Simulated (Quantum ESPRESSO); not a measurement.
**CuTe under changes of volume**

One of the cells (22.451 Å³/atom); the others are scaled copies at fixed shape and fractional positions:

```
CELL_PARAMETERS angstrom
3.15500 0.00000 0.00000
0.00000 4.09200 0.00000
0.00000 0.00000 6.95600
ATOMIC_POSITIONS crystal
Te 0.50000 0.50000 0.77870
Te 0.00000 0.00000 0.22130
Cu 0.50000 0.00000 0.54730
Cu 0.00000 0.50000 0.45270
```

* Program: Quantum ESPRESSO 7.5
* Functional: LDA
* Potentials or basis: GBRV 1.5 LDA
* Cutoff: 762 eV
* Density cutoff: 6095 eV
* k mesh: 8 × 7 × 4
* Occupations: fermi-dirac, width 0.05 eV
* Spin: no spin polarisation

| volume (Å³/atom) | energy over the lowest point (meV/atom) | pressure (GPa) | largest force (eV/Å) |
| --- | --- | --- | --- |
| 21.104 | 0.00 | 0.2 | 0.242 |
| 21.553 | 1.44 | -1.6 | 0.174 |
| 22.002 | 7.60 | -3.2 | 0.183 |
| 22.451 | 17.92 | -4.5 | 0.368 |
| 22.900 | 31.95 | -5.7 | 0.537 |
| 23.349 | 49.18 | -6.8 | 0.691 |
| 23.798 | ? | ? | ? |

Question: What does the run at 23.798 Å³/atom give?

Answer: Energy over the lowest point 69.24 meV/atom; pressure -7.8 GPa; largest force 0.832 eV/Å.

Worked out: A Birch-Murnaghan fit of order 3 (a polynomial in V^(-2/3)) to the other rows has its minimum at 21.20 Å³/atom with B0 = V·E''(V) = 88 GPa and B' = 4.9 at fixed shape and positions, which overstates the stiffness. It gives 69.28 meV/atom at 23.798 Å³/atom, against the run's 69.24, and -dE/dV = -7.6 GPa, against -7.8.

Energies are extrapolated to zero smearing.

Time and hardware: 7 timed runs behind this (LDA single point; inputs of 4 atoms) took 1.7 to 2 min of wall time each (median 2 min), on 2 MPI ranks of Arm Neoverse V2. Launch command: `OMP_NUM_THREADS=1 mpirun -n 2 pw.x -nk 2 -in pw.in > pw.out`. The hosts were shared with other jobs, which can slow a run.
